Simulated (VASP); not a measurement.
The system is Ta2CN.

```
Ta N C
1.0
     3.14677    0.00000    0.00000
     0.00000    3.14677    0.00000
     0.00000    0.00000    4.45770
Ta N C
2 1 1
Direct
  0.50000 0.50000 0.50000
  0.00000 0.00000 0.00000
  0.50000 0.50000 0.00000
  0.00000 0.00000 0.50000
```

The cell comes from a database or a generator and needn't be the stable form of this composition.

| Property | Result |
| --- | --- |
| Program | VASP 6.6.1 |
| Task | single point |
| Functional | PBEsol |
| Potentials or basis | VASP PAW PBE potentials, release 64 (Ta_pv, N, C) |
| Cutoff | 520 eV |
| k mesh | 8 × 8 × 6 |
| Occupations | fermi-dirac, width 0.05 eV |
| Spin | no spin polarisation |

On this cell: pressure -9.4 GPa; largest force under 0.003 eV/Å; band gap on the k mesh none (metal or under the smearing width).

The same run follows on a disturbed copy (atoms moved at random, drawn with an rms of 0.05 Å):

```xyz
4
Lattice="3.1468 0.0000 0.0000 0.0000 3.1468 0.0000 0.0000 0.0000 4.4577" Properties=species:S:1:pos:R:3 pbc="T T T"
Ta    1.6160    1.5839    2.2297
Ta    0.0083    0.0447    0.0193
N     1.5948    1.5668    0.0430
C     0.0163   -0.0247    2.2475
```

What does the disturbed cell give?

The energy (extrapolated to zero smearing) moves by +8.1 meV/atom; pressure -8.8 GPa; largest force 0.564 eV/Å; band gap on the k mesh none (metal or under the smearing width).

Forces in eV/Å, atoms in the order of the input:
```
Ta  -0.344 -0.333  0.296
Ta   0.160 -0.517 -0.054
N   -0.092  0.364 -0.318
C    0.277  0.486  0.076
```

Stress tensor (GPa, compression positive):
```
-8.69  0.02 -0.01
 0.02 -8.55  0.08
-0.01  0.08 -9.28
```

Caveats: the PAW data sets were made with another functional, which shifts forces and pressure a little.

Timing: of two timed runs behind this (PBEsol single point; inputs of 4 atoms), the shorter took 60 s of wall time and the longer 2.3 min, on one MPI rank of Intel Xeon Platinum 8259CL (Skylake/Cascade Lake). Launch command: `mpirun -np 1 vasp_std > vasp.out`. The hosts were shared with other jobs.
